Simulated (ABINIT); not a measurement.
Write the native input for ABINIT 10.8.3 (patched build) that does the following.

| Item | Value |
| --- | --- |
| Task | band structure |
| Functional | TB-mBJ |
| Potentials or basis | JTH PAW PBE v2.0 |
| Cutoff | 762 eV |
| k mesh | 10 × 10 × 10 |
| Occupations | fermi-dirac, width 0.05 eV |
| Spin | no spin polarisation |
| Fine-grid cutoff | 1360.57 eV |

The system is LiO.

```xyz
2
Lattice="2.5381 0.0000 0.0000 0.0000 2.5381 0.0000 0.0000 0.0000 2.5381" Properties=species:S:1:pos:R:3 pbc="T T T"
O     0.0000    0.0000    0.0000
Li    1.2691    1.2691    1.2691
```

The cell comes from a database or a generator and needn't be the stable form of this composition.

One way to write it, as run:

run.abi

```
# Datasets: ground state, then fixed potential
ndtset 2

# Pseudopotentials
pp_dirpath "./"
pseudos "O.GGA_PBE-JTH.xml, Li.GGA_PBE-JTH.xml"

# Structure
acell 3*1.0 Angstrom
rprim
     2.5381210000     0.0000000000     0.0000000000
     0.0000000000     2.5381210000     0.0000000000
     0.0000000000     0.0000000000     2.5381210000
ntypat 2
znucl 8 3
natom 2
typat 1 2
xred
     0.0000000000     0.0000000000     0.0000000000
     0.5000000000     0.5000000000     0.5000000000

# Plane-wave basis
ecut 761.918815 eV
pawecutdg 50.0

# Exchange and correlation
ixc -208012
usekden 1
pawxcdev 0

# Bands and occupations
occopt 3
tsmear 0.00183747

# SCF cycle
nstep 100
diemix 0.3
optforces 0
optstress 0

# Output
iomode 3
prtwf 0
prteig 0
prtebands 0
prtden1 1
prtkden1 1

# Dataset 1
kptopt1 1
ngkpt1 10 10 10
nshiftk1 1
shiftk1 0.0 0.0 0.0
nband1 9
tolvrs1 1.0e-7

# Dataset 2: bands along G-X-M-G-R-X
iscf2 -2
getden2 1
getkden2 1
nband2 15
nbdbuf2 4
tolwfr2 1.0e-11
kptopt2 -5
ndivsm2 8
prteig2 1
kptbounds2
     0.0000000000     0.0000000000     0.0000000000
     0.0000000000     0.5000000000     0.0000000000
     0.5000000000     0.5000000000     0.0000000000
     0.0000000000     0.0000000000     0.0000000000
     0.5000000000     0.5000000000     0.5000000000
     0.0000000000     0.5000000000     0.0000000000
```

Potentials or basis: JTH PAW PBE v2.0.

Launch:

```bash
$ abinit run.abi > log 2>&1
```

Results of the run:

```
Band gap on the k mesh                                : none (metal or under the smearing width)
Valence electrons inside the program's atomic spheres : O 4.50; Li 2.06
```

Caveat: the constant c of TB-mBJ comes from the pseudo density here, which moves gaps by up to 0.3 eV between sets of potentials; an odd number of electrons without spin polarisation forces a metal; a magnetic or distorted state may lie lower.

It took 74 s on 1 thread of Intel(R) Xeon(R) 6975P-C (Granite Rapids) (shared host), peak memory 0.11 GiB.
